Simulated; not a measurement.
# InP: a shear that moves c along a, part 2 of 3

A series on InP: a shear that moves c along a, +0 to +12 %; the cell is held and the atoms relax. Wanted: energy, stress and any gap along the series.

DFT PBE, scalar-relativistic, plane waves, PAW. The steps go on from the part before.

### Step 10. Strain +4.0 %

Contents of input.yaml:

```yaml
crystal:
  lattice:
    - [2.9798940186, 2.9798940186, 0.0]
    - [-2.9798940186, 2.9798940186, 0.0]
    - [0.1685682614, 0.1685682614, 5.9597880372]
  atoms:
    - { symbol: In, position: [-0.0022375142, 0.0, 4.5952e-05] }
    - { symbol: In, position: [0.4977624858, 0.5, 0.500045952] }
    - { symbol: P, position: [0.5022375142, 0.0, 0.749954048] }
    - { symbol: P, position: [0.0022375142, 0.5, 0.249954048] }
basis:
  ecutwfc: 420
kpoints:
  mp_grid: { grid: [8, 8, 6] }
hamiltonian:
  xc: pbe
scf:
  occupations: { method: gaussian, width: 0.02 }
output:
  forces: true
  stress: true
  eigenvalues: true
relax:
  adjacent_minimum: "off"
  f_tol: 0.008
  max_steps: 40
```

Command:

```console
dft run input.yaml --threads 1 --pin off --max-ram 2560MiB --backend cpu --events-out ev --progress --plain --runs-dir out
```

What it wrote, cut to the lines that bear on the results:

```text
Warning: output.stress: scf.convergence.dr2_threshold = 6.4e-8 eV (the default of a walk held to its f_tol) is looser than the 4e-10 eV advised for a printed stress (1e-10 eV for each atom of the cell: 4). What an SCF threshold leaves in a stress goes as its square root, and in the free [...]
Warning: RAYON_NUM_THREADS=1 ignored (pool sized by the plan → 1); use --threads N
[...]
Pseudopotentials: kind: paw
Pseudopotential: In, paw, valence charge 13, recommended cutoff 420 eV (normal), In.paw
Pseudopotential: P, paw, valence charge 5, recommended cutoff 420 eV (normal), P.paw
[...]
       -0.057343      -0.041154      -1.166417
       -1.166417      -1.166417       0.035251
  P = ⅓ Tr σ = -0.0157 GPa (-0.157 kbar)
--- Band table (eV; the first three rows and the last of 130) ---
[... band rows left out ...]
[...]
--- Relaxed structure (3 steps of the walk, 3 accepted, 0 SCFs on fresh bases) ---
  F+E_penalty+E_count = -12707.99414087 eV   max|allowed force component| = 3.716e-5 eV/Å
  atoms:
    - { symbol: In, position: [-0.00447678124841579, 0.0, 0.00018303109103566585] }
    - { symbol: In, position: [0.4955232187515843, 0.5, 0.5001830310910356] }
    - { symbol: P, position: [0.5044767812484157, 0.0, 0.7498169689089643] }
    - { symbol: P, position: [0.004476781248415799, 0.5, 0.24981696890896432] }
```

Wall time 48 s (1 thread of Intel Xeon 6975P-C (Granite Rapids), shared host); peak memory 0.56 GiB.

The steps of the relaxation:

| step | energy from step 1 (eV/cell) | largest force component (eV/Å) |
| --- | --- | --- |
| 1 | 0.0000 | 0.0968 |
| 2 | -0.0026 | 0.0109 |
| 3 | -0.0026 | 0.0000 |

Step 1 is the start.

### Step 11. Variant: mp_grid.grid [4, 4, 3], xc revpbe, ecutwfc left out

Changes to input.yaml since step 10:

```diff
@@ -10,8 +10,6 @@
     - { symbol: P, position: [0.0022375142, 0.5, 0.249954048] }
-basis:
-  ecutwfc: 420
 kpoints:
-  mp_grid: { grid: [8, 8, 6] }
+  mp_grid: { grid: [4, 4, 3] }
 hamiltonian:
-  xc: pbe
+  xc: revpbe
 scf:
@@ -20,4 +18,4 @@
   forces: true
+  eigenvalues: true
   stress: true
-  eigenvalues: true
 relax:
```

Command:

```console
dft run input.yaml --threads 1 --pin off --max-ram 2560MiB --backend cpu --events-out ev --progress --plain --runs-dir out
```

What it wrote, cut to the lines that bear on the results:

```text
Warning: output.stress: scf.convergence.dr2_threshold = 6.4e-8 eV (the default of a walk held to its f_tol) is looser than the 4e-10 eV advised for a printed stress (1e-10 eV for each atom of the cell: 4). What an SCF threshold leaves in a stress goes as its square root, and in the free [...]
Warning: RAYON_NUM_THREADS=1 ignored (pool sized by the plan → 1); use --threads N
[...]
[... 3 set-up lines as earlier in the session ...]
[...]
       -0.067370       1.364030      -1.163154
       -1.163154      -1.163154       0.980260
  P = ⅓ Tr σ = 1.2361 GPa (12.361 kbar)
--- Band table (eV; the first three rows and the last of 21) ---
[... band rows left out ...]
[...]
--- Relaxed structure (3 steps of the walk, 3 accepted, 0 SCFs on fresh bases) ---
  F+E_penalty+E_count = -12724.62115816 eV   max|allowed force component| = 8.843e-5 eV/Å
  atoms:
    - { symbol: In, position: [-0.004480297383142378, 0.0, 0.00019349755834284285] }
    - { symbol: In, position: [0.49551970261685757, 0.5, 0.5001934975583429] }
    - { symbol: P, position: [0.5044802973831423, 0.0, 0.7498065024416571] }
    - { symbol: P, position: [0.004480297383142394, 0.5, 0.24980650244165717] }
```

Wall time 7.3 s (1 thread of Intel Xeon 6975P-C (Granite Rapids), shared host); peak memory 0.37 GiB.

```
    run     ending   energy change  pressure (GPa)  gap (eV)  force (eV/Å)  cycles   time
step 10  converged               -             0.0      0.32          0.00       -   48 s
variant  converged  not comparable             1.2      0.41          0.00       -  7.3 s
```

A change of functional puts the total energy on another scale; the pressure goes from 0.0 to 1.2 GPa and the gap on the mesh goes from 0.32 to 0.41 eV. The k-point mesh changed too. Cost: 7.3 s against 48 s.

### Step 12. The gap over the whole zone at +4.0 %

Contents of input.yaml:

```yaml
crystal:
  lattice:
    - [2.9798940186, 2.9798940186, 0.0]
    - [-2.9798940186, 2.9798940186, 0.0]
    - [0.1685682614, 0.1685682614, 5.9597880372]
  atoms:
    - { symbol: In, position: [-0.0044767812, 0.0, 0.0001830311] }
    - { symbol: In, position: [0.4955232188, 0.5, 0.5001830311] }
    - { symbol: P, position: [0.5044767812, 0.0, 0.7498169689] }
    - { symbol: P, position: [0.0044767812, 0.5, 0.2498169689] }
basis:
  ecutwfc: 420
kpoints:
  mp_grid: { grid: [8, 8, 6] }
  band_path: { path: [VBM, CBM], npoints: 2 }
hamiltonian:
  xc: pbe
scf:
  occupations: { method: gaussian, width: 0.02 }
output:
  forces: true
  stress: true
  eigenvalues: true
checkpoint:
  read: start.run
  write: ck
  compress: false
  write_wavefunctions: false
  write_every: 100000
```

Command:

```console
dft run input.yaml --threads 1 --pin off --max-ram 2560MiB --backend cpu --events-out ev --progress --plain --runs-dir out
```

What it wrote:

```text
Warning: RAYON_NUM_THREADS=1 ignored (pool sized by the plan → 1); use --threads N
[... 9 set-up lines as earlier in the session ...]
Crystal: 4 atoms, lattice volume = 105.843 Å³
Basis set: ecut = 420 eV, 2041 PW (Γ), exchange–correlation on 60×60×80 points (8 copies of the dense FFT grid, shifted against one another)
Bands: 22, of which v1, the nominal top of the filled ones, is band 18 counted from 1 (17 counted from 0)
Symmetry: 4 space group operations
Space group: Cm (ITA 8), of the structure as read, at distance tolerance 4.7e-5 Å
k-points: 130 of 384 (time reversal used)
[... 5 set-up lines as earlier in the session ...]
Initial density: read from a saved state, or passed on in memory by an earlier SCF of this step, an earlier step, the calling program or the single point that the run made first
[... 2 set-up lines as earlier in the session ...]
iter 1 solved again at ethr=8.68e-7 eV; its pass at ethr=3.10e-3 eV (dr2=3.13e-4 eV) is discarded
SCF iter   1: F=—  HF=-12707.994138 eV  |F-HF|=—  |Δ(HF+E_count)|=         —  Δρ=7.90e-6  dr2=5.04e-8  ethr=8.68e-7  ⟨swp⟩=3.1  Hψ=22793  notcnv=0
eigensolver tolerance schedule: the retry pair's looser diagonalisation over-reported the residual by 6197.45 of it (diagonalisation noise at an unbounded share of the residual, at the tolerance the schedule requests for it); recorded, not acted on — ethr = c·dr2/N_el stays at c = 1.0e-1
preconditioner: auto → Resta (q_TF=auto, 2.279 Å⁻¹)  ε∞=3.7  [insulator: Δε(μ)=0.315 eV  Ē_g=13.109 eV  σ=0.020 eV  W_gap=1.00  n_scr=20 (ndim 8)  ℏωp=21.7 eV  f_vac=0.021  D(μ)=0.00/eV (n_scr^D=0)  ε∞_Penn≈3.7]
SCF iter   2: F=—  HF=-12707.994141 eV  |F-HF|=—  |Δ(HF+E_count)|=   2.87e-6  Δρ=4.98e-6  dr2=2.13e-8  ethr=1.40e-10  ⟨swp⟩=8.7  Hψ=16664  notcnv=0
SCF iter   3: F=-12707.994141 eV  HF=-12707.994141 eV  |F-HF|=3.84e-10  |Δ(HF+E_count)|=   3.03e-9  Δρ=2.22e-6  dr2=5.08e-9  ethr=5.91e-11  ⟨swp⟩=2.1  Hψ=9277  notcnv=0
SCF 1 converged in 3 iterations: F = -12707.994141 eV  dr2 = 5.08e-9
NSCF: frozen V_eff on 80 k-points
NSCF: frozen V_eff on 80 k-points
NSCF: frozen V_eff on 80 k-points
NSCF: frozen V_eff on 80 k-points
NSCF: frozen V_eff on 5 k-points
NSCF: frozen V_eff on 18 k-points
NSCF: frozen V_eff on 7 k-points
NSCF: frozen V_eff on 7 k-points
NSCF: frozen V_eff on 10 k-points
NSCF: frozen V_eff on 14 k-points
NSCF: frozen V_eff on 18 k-points
NSCF: frozen V_eff on 3 k-points
SCF converged after 3 iterations
Free energy (F): -12707.994141 eV
Harris-Foulkes:  -12707.994141 eV  (|F-HF|=3.84e-10)
Internal energy: -12707.994141 eV  (E = F + TS)
E sigma→0 (E₀):  -12707.994141 eV
Fermi energy:    6.642800 eV
--- Per-component energies (eV) ---
  E_band       = -122.394848
  E_kinetic    = 624.355890
  E_local      = -2856.613535  (includes V_loc(G=0)·N_el)
  E_nonlocal   = 802.581350
  E_hartree    = 1124.932312
  E_xc         = -551.981431
  E_vxc        = -318.099182  (∫ρ·V_xc dr)
  E_paw        = -9450.251577  (= ΣΔE_a)
  E_vpaw       = -624.483951  (= ΣTr[D̂ρ^β])
  E_aug_tail   = 0.000057  (compensation charges beyond the density's cutoff)
  E_ewald      = -2401.017207
  E_smearing   = -0.000000  (= −TS)
  E_closure    = -0.000000  (closes the sum)
  Σ components = -12707.994141   (vs F -12707.994141, Δ=0.00e0)
--- Forces (eV/Å), atoms counted from 1 ---
  atom   1  In    -0.00004860    -0.00004860    -0.00001875
  atom   2  In    -0.00004860    -0.00004860    -0.00001875
  atom   3  P      0.00004271     0.00004271     0.00001782
  atom   4  P      0.00004271     0.00004271     0.00001782
  max |Σ_I F_I| component: 1.18e-5 eV/Å
--- Stress (GPa, compression-positive) ---
       -0.041153      -0.057343      -1.166398
       -0.057343      -0.041153      -1.166398
       -1.166398      -1.166398       0.035244
  P = ⅓ Tr σ = -0.0157 GPa (-0.157 kbar)
--- Band table (eV; the first three rows and the last of 130) ---
  k-point 0: bands = ["-7.8753", "-7.7208", "-7.7195", "-7.7174", "-7.6341", "-7.6320", "-7.6294", "-7.5911", "-7.5908", "-7.5611", "-4.8073", "-2.6446", "0.8430", "4.2224", "4.2302", "6.2536", "6.3797", "6.4851", "6.8005", "8.2241", "8.6449", "10.2814"]
  k-point 1: bands = ["-7.8663", "-7.7320", "-7.7138", "-7.7130", "-7.6380", "-7.6377", "-7.6287", "-7.5930", "-7.5892", "-7.5633", "-4.7090", "-2.8936", "1.1946", "4.3237", "4.3311", "5.3551", "6.1481", "6.1582", "7.7784", "8.2768", "8.8114", "10.1251"]
  k-point 2: bands = ["-7.8409", "-7.7640", "-7.6981", "-7.6976", "-7.6543", "-7.6538", "-7.6207", "-7.5996", "-7.5838", "-7.5689", "-4.4232", "-3.4264", "2.0301", "4.2000", "4.6184", "4.6247", "5.6305", "5.6364", "8.4936", "8.7891", "9.1743", "9.5358"]
  k-point 129: bands = ["-7.8460", "-7.8460", "-7.6698", "-7.6698", "-7.6372", "-7.6372", "-7.6076", "-7.6076", "-7.5781", "-7.5781", "-2.5837", "-2.5837", "0.9831", "0.9831", "3.6053", "3.6053", "3.7164", "3.7164", "10.3975", "10.3975", "10.7511", "10.7511"]
```

Run time: 28 s. Hardware: 1 thread of Intel Xeon 6975P-C (Granite Rapids), shared host; peak memory 0.53 GiB.

Valence top (0.000, -0.010, 0.000), conduction bottom (0.000, 0.000, 0.000) in fractional k; the gap is 0.315 eV.

### Step 13. At +6.0 %

Changes to input.yaml since step 12:

```diff
@@ -4,3 +4,3 @@
     - [-2.9798940186, 2.9798940186, 0.0]
-    - [0.1685682614, 0.1685682614, 5.9597880372]
+    - [0.2528523921, 0.2528523921, 5.9597880372]
   atoms:
@@ -14,3 +14,2 @@
   mp_grid: { grid: [8, 8, 6] }
-  band_path: { path: [VBM, CBM], npoints: 2 }
 hamiltonian:
@@ -23,7 +22,9 @@
   eigenvalues: true
-checkpoint:
-  read: start.run
-  write: ck
-  compress: false
-  write_wavefunctions: false
-  write_every: 100000
+  write_density: true
+  write_potential: true
+  elf: true
+  volumetric_format: npy
+relax:
+  adjacent_minimum: "off"
+  f_tol: 0.008
+  max_steps: 40
```

Command:

```console
dft run input.yaml --threads 1 --pin off --max-ram 2560MiB --backend cpu --events-out ev --progress --plain --runs-dir out
```

What it wrote:

```text
[... 1 line left out ...]
Warning: RAYON_NUM_THREADS=1 ignored (pool sized by the plan → 1); use --threads N
[... 9 set-up lines as earlier in the session ...]
Crystal: 4 atoms, lattice volume = 105.843 Å³
Basis set: ecut = 420 eV, 2033 PW (Γ), exchange–correlation on 60×60×80 points (8 copies of the dense FFT grid, shifted against one another)
Bands: 22, of which v1, the nominal top of the filled ones, is band 18 counted from 1 (17 counted from 0)
[... 2 set-up lines as earlier in the session ...]
k-points: 130 of 384 (time reversal used)
[... 8 set-up lines as earlier in the session ...]
SCF iter   1: F=—  HF=-12707.970454 eV  |F-HF|=—  |Δ(HF+E_count)|=         —  Δρ=1.92e-3  dr2=8.77e-3  ethr=1.77e-3  ⟨swp⟩=7.4  Hψ=15671  notcnv=0
preconditioner: auto → Resta (q_TF=auto, 2.279 Å⁻¹)  ε∞=3.7  [insulator: Δε(μ)=0.277 eV  Ē_g=13.115 eV  σ=0.020 eV  W_gap=1.00  n_scr=20 (ndim 8)  ℏωp=21.7 eV  f_vac=0.027  D(μ)=0.00/eV (n_scr^D=0)  ε∞_Penn≈3.7]
SCF iter   2: F=—  HF=-12707.964269 eV  |F-HF|=—  |Δ(HF+E_count)|=   6.18e-3  Δρ=1.01e-3  dr2=1.48e-3  ethr=2.44e-5  ⟨swp⟩=2.3  Hψ=6854  notcnv=0
SCF iter   3: F=—  HF=-12707.964163 eV  |F-HF|=—  |Δ(HF+E_count)|=   1.05e-4  Δρ=3.50e-4  dr2=2.63e-4  ethr=4.12e-6  ⟨swp⟩=3.0  Hψ=5356  notcnv=0
SCF iter   4: F=—  HF=-12707.964282 eV  |F-HF|=—  |Δ(HF+E_count)|=   1.19e-4  Δρ=1.65e-4  dr2=4.04e-5  ethr=7.30e-7  ⟨swp⟩=2.0  Hψ=3628  notcnv=0
iter 5 did not close the SCF: its close was put off for the readings that it lacked (scf_convergence_deferred on its scf_iter line)
SCF iter   5: F=-12707.964336 eV  HF=-12707.964335 eV  |F-HF|=9.62e-7  |Δ(HF+E_count)|=   5.27e-5  Δρ=2.91e-5  dr2=9.07e-7  ethr=1.12e-7  ⟨swp⟩=3.0  Hψ=5928  notcnv=0
SCF iter   6: F=-12707.964336 eV  HF=-12707.964336 eV  |F-HF|=6.35e-8  |Δ(HF+E_count)|=   1.40e-6  Δρ=4.32e-6  dr2=2.08e-8  ethr=2.52e-9  ⟨swp⟩=11.0  Hψ=25196  notcnv=0
SCF 1 converged in 6 iterations: F = -12707.964336 eV  dr2 = 2.08e-8
relax step   1: F+E_penalty+E_count = -12707.96433640 eV  Δ(F+E_penalty+E_count) = +0.000e0 eV  max|allowed force component| = 9.672e-2 eV/Å  Δτ_max = 0.0000 Å  (6 SCF iters, dr2 threshold 1.60e-6 eV, accepted)
[... 9 lines left out ...]
relax step   2: F+E_penalty+E_count = -12707.96694078 eV  Δ(F+E_penalty+E_count) = -2.604e-3 eV  max|allowed force component| = 1.037e-2 eV/Å  Δτ_max = 0.0105 Å  (4 SCF iters, dr2 threshold 5.85e-7 eV, accepted)
[... 5 lines left out ...]
relax step   3: F+E_penalty+E_count = -12707.96697102 eV  Δ(F+E_penalty+E_count) = -3.024e-5 eV  max|allowed force component| = 3.946e-5 eV/Å  Δτ_max = 0.0010 Å  (3 SCF iters, accepted)
SCF converged after 3 iterations
Free energy (F): -12707.966971 eV
Harris-Foulkes:  -12707.966971 eV  (|F-HF|=3.98e-9)
Internal energy: -12707.966971 eV  (E = F + TS)
E sigma→0 (E₀):  -12707.966971 eV
Fermi energy:    6.656169 eV
--- Per-component energies (eV) ---
  E_band       = -122.346790
  E_kinetic    = 624.323550
  E_local      = -2856.424122  (includes V_loc(G=0)·N_el)
  E_nonlocal   = 802.586067
  E_hartree    = 1124.853379
  E_xc         = -551.962372
  E_vxc        = -318.072830  (∫ρ·V_xc dr)
  E_paw        = -9450.240921  (= ΣΔE_a)
  E_vpaw       = -624.466125  (= ΣTr[D̂ρ^β])
  E_aug_tail   = 0.000057  (compensation charges beyond the density's cutoff)
  E_ewald      = -2401.102610
  E_smearing   = -0.000000  (= −TS)
  E_closure    = 0.000000  (closes the sum)
  Σ components = -12707.966971   (vs F -12707.966971, Δ=0.00e0)
--- Forces (eV/Å), atoms counted from 1 ---
  atom   1  In    -0.00004765    -0.00004765    -0.00001252
  atom   2  In    -0.00004765    -0.00004765    -0.00001252
  atom   3  P      0.00003127     0.00003127     0.00001211
  atom   4  P      0.00003127     0.00003127     0.00001211
  max |Σ_I F_I| component: 3.28e-5 eV/Å
--- Stress (GPa, compression-positive) ---
       -0.081767      -0.128691      -1.740277
       -0.128691      -0.081767      -1.740277
       -1.740277      -1.740277       0.110936
  P = ⅓ Tr σ = -0.0175 GPa (-0.175 kbar)
--- Band table (eV; the first three rows and the last of 130) ---
  k-point 0: bands = ["-7.8763", "-7.7222", "-7.7204", "-7.7171", "-7.6358", "-7.6331", "-7.6288", "-7.5924", "-7.5916", "-7.5617", "-4.8047", "-2.6404", "0.8478", "4.2251", "4.2427", "6.1899", "6.3843", "6.5286", "6.7838", "8.2232", "8.6487", "10.2077"]
  k-point 1: bands = ["-7.8673", "-7.7331", "-7.7147", "-7.7130", "-7.6390", "-7.6384", "-7.6291", "-7.5938", "-7.5905", "-7.5640", "-4.7064", "-2.8898", "1.1992", "4.3264", "4.3431", "5.3311", "6.1524", "6.1735", "7.7502", "8.2773", "8.8137", "10.1021"]
  k-point 2: bands = ["-7.8420", "-7.7650", "-7.6989", "-7.6976", "-7.6551", "-7.6540", "-7.6215", "-7.6005", "-7.5852", "-7.5699", "-4.4204", "-3.4230", "2.0331", "4.1908", "4.6213", "4.6355", "5.6342", "5.6470", "8.4977", "8.7597", "9.1709", "9.5405"]
  k-point 129: bands = ["-7.8468", "-7.8468", "-7.6714", "-7.6714", "-7.6369", "-7.6369", "-7.6086", "-7.6086", "-7.5791", "-7.5791", "-2.5819", "-2.5819", "0.9895", "0.9895", "3.5889", "3.5889", "3.7432", "3.7432", "10.2861", "10.2861", "10.7788", "10.7788"]
--- Relaxed structure (3 steps of the walk, 3 accepted, 0 SCFs on fresh bases) ---
  F+E_penalty+E_count = -12707.96697102 eV   max|allowed force component| = 3.946e-5 eV/Å
  atoms:
    - { symbol: In, position: [-0.006719166802942322, 0.0, 0.00041277888340570355] }
    - { symbol: In, position: [0.49328083319705773, 0.5, 0.5004127788834056] }
    - { symbol: P, position: [0.5067191668029423, 0.0, 0.7495872211165944] }
    - { symbol: P, position: [0.0067191668029423154, 0.5, 0.2495872211165943] }
```

It took 39 s on 1 thread of Intel Xeon 6975P-C (Granite Rapids), shared host; peak memory 0.56 GiB.

Step by step:

| step | energy from step 1 (eV/cell) | largest force component (eV/Å) |
| --- | --- | --- |
| 1 | 0.0000 | 0.0967 |
| 2 | -0.0026 | 0.0104 |
| 3 | -0.0026 | 0.0000 |

Step 1 is the start.

Density in a lattice plane of the grid's cell (edges 4.21 and 5.97 Å, at 0.000 of the third edge), which holds In and P.

Values in e/Å³, 12 rows by 8 columns:
```
 5.11  1.93  0.44  0.42  0.44  0.39  0.41  1.93
 0.48  0.37  0.47  0.77  0.56  0.74  0.44  0.34
 0.11  0.15  0.39  0.62  0.05  0.57  0.44  0.16
 0.04  0.07  0.22  0.58  0.56  0.63  0.29  0.08
 0.02  0.03  0.10  0.27  0.44  0.34  0.13  0.04
 0.01  0.02  0.04  0.09  0.13  0.10  0.05  0.02
 0.02  0.02  0.02  0.03  0.04  0.04  0.03  0.02
 0.04  0.03  0.02  0.02  0.02  0.02  0.03  0.03
 0.11  0.07  0.04  0.02  0.01  0.02  0.05  0.09
 0.48  0.24  0.08  0.03  0.02  0.03  0.11  0.33
 5.14  1.60  0.21  0.06  0.04  0.07  0.31  2.36
13.03  4.11  0.40  0.15  0.13  0.16  0.49  5.06
```
Columns run along the first of these edges and rows up along the second, over one cell in 8 and 12 even steps from the bottom left corner. Atoms in the plane (fractional): In at (0.99, 0.00), P at (0.51, 0.75).

ELF in the same plane.

Ten even steps from '0' (0.00) to '9' (0.89):
```
0012357888752210
1122489999984221
2223799867997322
2236998202899732
2246895000499742
1135786100588742
0014677766887531
0002468899876410
0001246788764200
0000123455431000
0000001222110000
0000000000000000
0000000000000000
1100000000000011
2111000000001112
2222100000012222
2222210000122222
1232211001122321
0013222222222210
0012234555432200
```
Columns run along the first of these edges and rows up along the second, over one cell in 16 and 20 even steps from the bottom left corner. Atoms in the plane (fractional): In at (0.99, 0.00), P at (0.51, 0.75).

Both are smooth fields of the valence electrons: close to the nuclei they are not physical.

The highest ELF values outside the cores: 0.90 on the P–In line, 0.9 Å from P.

### Step 14. Seeking the band edges at +6.0 %

Contents of input.yaml:

```yaml
crystal:
  lattice:
    - [2.9798940186, 2.9798940186, 0.0]
    - [-2.9798940186, 2.9798940186, 0.0]
    - [0.2528523921, 0.2528523921, 5.9597880372]
  atoms:
    - { symbol: In, position: [-0.0067191668, 0.0, 0.0004127789] }
    - { symbol: In, position: [0.4932808332, 0.5, 0.5004127789] }
    - { symbol: P, position: [0.5067191668, 0.0, 0.7495872211] }
    - { symbol: P, position: [0.0067191668, 0.5, 0.2495872211] }
basis:
  ecutwfc: 420
kpoints:
  mp_grid: { grid: [8, 8, 6] }
  band_path: { path: [VBM, CBM], npoints: 2 }
hamiltonian:
  xc: pbe
scf:
  occupations: { method: gaussian, width: 0.02 }
output:
  forces: true
  stress: true
  eigenvalues: true
checkpoint:
  read: start.run
  write: ck
  compress: false
  write_wavefunctions: false
  write_every: 100000
```

Command:

```console
dft run input.yaml --threads 1 --pin off --max-ram 2560MiB --backend cpu --events-out ev --progress --plain --runs-dir out
```

What it wrote, cut to the lines that bear on the results:

```text
[...]
SCF converged after 3 iterations
Free energy (F): -12707.966971 eV
[...]
E sigma→0 (E₀):  -12707.966971 eV
Fermi energy:    6.656165 eV
[...]
--- Forces (eV/Å), atoms counted from 1 ---
  atom   1  In    -0.00004934    -0.00004934    -0.00001459
  atom   2  In    -0.00004934    -0.00004934    -0.00001459
  atom   3  P      0.00004436     0.00004436     0.00001444
  atom   4  P      0.00004436     0.00004436     0.00001444
[...]
--- Stress (GPa, compression-positive) ---
       -0.081765      -0.128693      -1.740254
       -0.128693      -0.081765      -1.740254
       -1.740254      -1.740254       0.110925
  P = ⅓ Tr σ = -0.0175 GPa (-0.175 kbar)
--- Band table (eV; the first three rows and the last of 130) ---
[... band rows left out ...]
[...]
```

Run time: 28 s. Hardware: 1 thread of Intel Xeon 6975P-C (Granite Rapids), shared host; peak memory 0.53 GiB.

Valence top (0.000, -0.020, 0.000), conduction bottom (0.000, 0.000, 0.000) in fractional k; the gap is 0.250 eV.

[end of part 2 of 3]
